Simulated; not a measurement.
Runs of the program on Au. Symmetry: Fm-3m, No. 225, cubic system. Conventional cell: a = 4.070 Å, b = 4.070 Å, c = 4.070 Å, α = 90.00°, β = 90.00°, γ = 90.00°. Around Au (site symmetry m-3m) lie 12 Au at 2.88 Å.

```csv
task,level,potentials or basis,spin,U,cell,cutoff (eV),smearing,start of the occupations,double counting,hubbard projectors,scf mixing algorithm,scf mixing beta,basis error allowed,other keys,gap on the mesh (eV),pressure (GPa)
projected density of states,Slater exchange only,all-electron PAW datasets made for the crystal,off,-,volume scaled by 0.96,280,cold 0.1 eV,-,-,-,-,-,-,-,-,14.6
relaxation of cell and atoms,r2SCAN+D4+U,all-electron PAW datasets made for the crystal,off,Au d U = 8 eV,relaxed,-,cold 0.1 eV,auto,fll,augmentation-sphere,-,-,-,-,-,0.0
single point,r2SCAN+U,"all-electron LAPW, scalar-relativistic",off,Au d U = 3.5 eV,as given,231,fermi-dirac 0.1 eV,auto,fll,ortho-atomic,-,-,0.002 eV/atom,-,none,(a)
density of states,PBEsol+U,"all-electron LAPW, scalar-relativistic","collinear, random start",Au d U = 4 eV,cell stretched,252,gaussian 0.1 eV,random,fll,atomic,broyden,0.9,0.0005 eV/atom,scf.mixing.algorithm = broyden; scf.mixing.beta = 0.9; …,none,-8.2
atomic charges,r2SCAN+U,"all-electron LAPW, scalar-relativistic",off,Au d U = 2 eV,as given,249,gaussian 0.025 eV,auto,amf,ortho-atomic,-,-,0.001 eV/atom,-,none,(b)
band structure,r2SCAN+D3(BJ)+U,"all-electron LAPW, scalar-relativistic",off,Au d U = 5 eV,as given,249,gaussian 0.05 eV,auto,fll,ortho-atomic,-,-,0.001 eV/atom,-,-,7.0
optical spectrum,PBE-LDA,"all-electron LAPW, point nuclei",off,-,as given,248,cold 0.01 eV,-,-,-,-,-,0.002 eV/atom,hamiltonian.pseudopotentials.lapw.muffin_tin_radii = 1.396,none,-
projected density of states,LDA+U,"all-electron LAPW, scalar-relativistic",off,Au d U = 5 eV,cell strained at random,276,gaussian 0.1 eV,auto,fll,ortho-atomic,-,-,0.0005 eV/atom,scf.algorithm = density_mixing,none,0.3
```

Alike in all rows: k mesh 11 × 11 × 11.

Question: Estimate the missing entries.

Answer: (a) 9.1; (b) 6.8.

Caveats: the U is typed as a test and isn't derived for this compound (some runs); U is the effective U less J, on atomic orbitals that reach past the spheres (some runs); U without spin polarisation on a metal has little footing (some runs); spin-orbit coupling is left out, which moves the levels of the heavy elements (some runs); the program warned that the printed levels may be off, so bands, gaps and densities of states are rough (some runs); the starting moments weren't kept (some runs); pairwise dispersion overbinds metals, which lowers pressure and volume (some runs).

A k mesh can miss the band edges, and the runs leave out spin-orbit coupling on Au.

A gap of «none» marks a metal or a gap under the smearing width.

The runs don't all hold the same shells in valence.

Runs at the PBE level aren't shown here.

Timing: 8 timed runs behind this needed 8.5 s to 2.1 min of wall time each (median 20 s), on one thread of Arm Neoverse V1. Of these: r2SCAN+U single point, 9.4 s; r2SCAN+D3(BJ)+U band structure, 14 s; r2SCAN+D4+U cell relaxation, 32 s. Launch command: `dft run input.yaml --threads 1 --pin off --max-ram 2560MiB --backend cpu --events-out ev --progress --plain --runs-dir out`. Each time covers all that its run computed. The hosts were shared with other jobs. The program was a development build.
